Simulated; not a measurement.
A first try at a comparison of functionals at one structure of TaN, space group P6/mmm, using the DFT code, driven from Python.

Script `run_xc.py`:
```python
"""Functional comparison for TaN (totals differ with the potentials too)."""

import csv

import dft as az
import numpy as np

MESH = (5, 5, 7)
SMEARING_WIDTH = 0.15
CUTOFF = 510
MAX_ITERATIONS = 80


def main() -> None:
    vectors = np.array([
        [5.191, 0.0, 0.0],
        [-2.5955, 4.495538, 0.0],
        [0.0, 0.0, 2.908],
    ])
    system = (
        az.Lattice.of(vectors)
        .atom("Ta", [0.0, 0.0, 0.0])
        .atom("Ta", [1 / 3, 2 / 3, 0.5])
        .atom("Ta", [2 / 3, 1 / 3, 0.5])
        .atom("N", [0.5, 0.0, 0.0])
        .atom("N", [0.5, 0.5, 0.0])
        .atom("N", [0.115585, 0.0, 0.0])
    )

    calc = (
        system.calculation()
        .kpoints(*MESH)
        .occupations(az.OccupationsMethod.FERMI_DIRAC, width=SMEARING_WIDTH)
        .pseudopotentials("paw")
        .basis(CUTOFF)
        .scf(max_iterations=MAX_ITERATIONS)
        .stress()
    )

    rows = []
    for value in ["pbe", "revpbe", "pbesol", "rpbe"]:
        rep = calc.functional(value).run(threads=1).report
        rows.append((value, rep["free_energy_ev"] / len(rep["lattice"]["sites"]), rep["n_iterations"], sum(rep["stress_gpa"][i][i] for i in range(3)) / 3, rep["n_kpoints"]))

    with open("xc.csv", "w", newline="") as handle:
        writer = csv.writer(handle)
        writer.writerow(["functional", "F/atom (eV)", "iterations", "P (GPa)", "k-points"])
        writer.writerows([round(v, 5) if isinstance(v, float) else v for v in row] for row in rows)
    print(open("xc.csv").read())


if __name__ == "__main__":
    main()
```

Running `python run_xc.py` prints:
```text
functional,F/atom (eV),iterations,P (GPa),k-points
pbe,-5092.22081,13,917.53248,52
revpbe,-5097.09856,17,920.82104,52
pbesol,-5026.93775,12,908.99564,52
rpbe,-5099.06784,13,922.07043,52
```

No error stopped it. What is wrong with the input all the same?

The fault: two atoms almost overlap. Mended:

```diff
--- before
+++ after
@@ -26,3 +26,3 @@
         .atom("N", [0.5, 0.5, 0.0])
-        .atom("N", [0.115585, 0.0, 0.0])
+        .atom("N", [0.0, 0.5, 0.0])
     )
```

With that change:

```console
$ python run_xc.py
functional,F/atom (eV),iterations,P (GPa),k-points
pbe,-5158.84869,7,9.78201,20
revpbe,-5163.81849,7,13.00772,20
pbesol,-5093.38911,7,1.02362,20
rpbe,-5165.82088,7,14.23969,20
```

Reading the output:
- No spin polarisation was allowed.
- For a metal this k-point mesh is coarse: on a finer one energies can move by several to tens of meV an atom and pressures by half a GPa or more, differences at one mesh by less.
- The smearing is wide enough that free energy and stress hold a thermal part of the electrons.
- Pressure is positive in compression.
- Spin-orbit coupling, which matters for elements this heavy, is left out.
- The structure is a deposited one; some such entries were measured under pressure or heat, so a shift against it needn't be the functional's error alone.
- Total energies of different functionals can't be compared; pressures, moments and gaps at this one structure can.
- Timing: 11 s on 1 thread of Arm Neoverse V2 (shared host), peak memory 0.42 GiB.
